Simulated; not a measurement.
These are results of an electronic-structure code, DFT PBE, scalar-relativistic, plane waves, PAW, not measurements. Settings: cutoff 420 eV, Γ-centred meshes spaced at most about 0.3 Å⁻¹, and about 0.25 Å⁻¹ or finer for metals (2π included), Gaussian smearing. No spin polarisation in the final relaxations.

Temperature and zero-point effects are left out. Lower structures may exist.

Question: Order these relaxed structures of GePd by energy, lowest first, with the energy over the lowest of them.
A.

```xyz
2
Lattice="3.7374 0.0000 0.0000 -1.8687 3.2367 0.0000 0.0000 0.0000 2.9082" Properties=species:S:1:pos:R:3 pbc="T T T"
Ge    0.0000    2.1578    1.4541
Pd    0.0000    0.0000    0.0000
```

B.

```xyz
2
Lattice="2.8821 0.0000 0.0000 -1.4411 2.4960 0.0000 0.0000 0.0000 4.9118" Properties=species:S:1:pos:R:3 pbc="T T T"
Ge    0.0000    0.0000    0.0000
Pd    0.0000    0.0000    2.4559
```

C.

```xyz
2
Lattice="0.0000 2.6073 2.6073 2.6073 0.0000 2.6073 2.6073 2.6073 0.0000" Properties=species:S:1:pos:R:3 pbc="T T T"
Ge    2.6073    2.6073    2.6073
Pd    0.0000    0.0000    0.0000
```

D.

```xyz
8
Lattice="5.8741 0.0000 0.0000 0.0000 3.5582 0.0000 0.0000 0.0000 6.3457" Properties=species:S:1:pos:R:3 pbc="T T T"
Ge    4.7809    2.6686    3.6618
Ge    1.0932    0.8895    2.6838
Ge    4.0302    0.8895    0.4890
Ge    1.8439    2.6686    5.8567
Pd    5.8541    2.6686    1.2084
Pd    0.0200    0.8895    5.1373
Pd    2.9571    0.8895    4.3812
Pd    2.9171    2.6686    1.9645
```

Answer: D (0 meV/atom), A (189 meV/atom), C (337 meV/atom), B (435 meV/atom). Forms: D MnP type, Pnma; A tungsten carbide type, P-6m2; C rock salt type, Fm-3m; B P6/mmm. Counting Ge atoms around Pd (those within 1.25 times the shortest such distance or 1.15 times the sum of covalent radii): D has Pd 6; A has Pd 6; C has Pd 6; B has Pd 2.

The Pnma cell at 16.6 Å³/atom was relaxed from a cell as deposited in COD. Cells relaxed within their symmetry can be saddle points. Some candidate types were left out of the draw beforehand, so a known form may be missing.

Cost: 4 of the runs behind this (PBE cell relaxation; inputs of 2 to 8 atoms) needed 45 s to 4.5 min of wall time each, on one thread of Intel Xeon Platinum 8259CL (Skylake/Cascade Lake). Launch command: `dft run input.yaml --threads 1 --pin off --max-ram 2560MiB --backend cpu --events-out ev --progress --plain --runs-dir out`. The hosts were shared, and the program was a development build.
